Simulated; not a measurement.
The system is ZrTiN2.

```
Zr Ti N
1.0
     3.15874    0.00000    0.00000
     0.00000    3.15874    0.00000
     0.00000    0.00000    4.45966
Zr Ti N
1 1 2
Direct
  0.00000 0.00000 0.00000
  0.50000 0.50000 0.50000
  0.50000 0.50000 0.00000
  0.00000 0.00000 0.50000
```

The cell comes from a database or a generator and needn't be the stable form of this composition.

Base run:

* Program: an electronic-structure code
* Functional: r2SCAN
* Potentials or basis: all-electron LAPW, scalar-relativistic
* Cutoff: 286 eV (chosen from the basis error)
* Basis error allowed: 0.002 eV/atom
* k mesh: 8 × 8 × 6
* Occupations: fermi-dirac, width 0.05 eV
* Spin: no spin polarisation

Its results: pressure -4.7 GPa.

Task: The run is repeated on the same cell with these changes: functional from r2SCAN to PBEsol. What comes out?

Result: Pressure -10.0 GPa.

Wall-clock times with 4 atoms in the input: PBEsol band structure, 21 s; r2SCAN band structure, 24 s. They ran on 2 threads of Arm Neoverse V2. This isn't a like-for-like benchmark. The hosts were shared, and the program was a development build.
